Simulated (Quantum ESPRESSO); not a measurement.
MoSe2 under changes of volume

One of the cells (21.829 Å³/atom); the others are scaled copies at fixed shape and fractional positions:

```
Mo Se
1.0
     1.66007    0.95844    6.85979
    -1.66007    0.95844    6.85979
     0.00000   -1.91688    6.85979
Mo Se
1 2
Cartesian
  0.0000 0.0000 13.7215
  0.0000 0.0000 5.2079
  0.0000 0.0000 8.5167
```

Measurements of this composition are mostly on another form, of space group No. 194.

```yaml
Program: Quantum ESPRESSO 7.5
Functional: PBEsol
Potentials_or_basis: GBRV 1.5 PBEsol
Cutoff: 612 eV
Density_cutoff: 4898 eV
k_mesh: 9 × 9 × 9
Occupations: fermi-dirac, width 0.05 eV
Spin: no spin polarisation
```

```tsv
volume (Å³/atom)	energy over the lowest point (meV/atom)	pressure (GPa)	gap on the mesh (eV)
20.519	?	?	?
20.956	1.87	1.9	1.19
21.392	0.00	-0.7	1.18
21.829	4.89	-3.1	1.17
22.265	15.82	-5.2	1.15
22.702	32.16	-7.0	1.13
23.139	53.32	-8.7	1.11
```

Q: What does the run at 20.519 Å³/atom give?

A: Energy over the lowest point 11.33 meV/atom; pressure 4.8 GPa; gap on the mesh 1.19 eV.

Worked out: A Birch-Murnaghan fit of order 3 (a polynomial in V^(-2/3)) to the other rows has its minimum at 21.29 Å³/atom with B0 = V·E''(V) = 124 GPa and B' = 4.6 at fixed shape and positions, which overstates the stiffness. It gives 11.35 meV/atom at 20.519 Å³/atom, against the run's 11.33, and -dE/dV = 5.0 GPa, against 4.8. A straight line through the other rows of the gap, of slope -0.82 eV per unit of ln V, extrapolates to 1.21 eV, against the run's 1.19.

Energies are extrapolated to zero smearing.

Caveats: an odd mesh through Γ misses points on the zone boundary, where band edges often lie. Spin-orbit coupling on Mo, Se is left out.

Timing: 7 timed runs behind this (PBEsol single point; inputs of 3 atoms) took 74 to 81 s of wall time each (median 76 s), on 2 MPI ranks of Intel Xeon 6975P-C (Granite Rapids). Launch command: `OMP_NUM_THREADS=1 mpirun -n 2 pw.x -nk 2 -in pw.in > pw.out`. The hosts were shared with other jobs, which can slow a run.
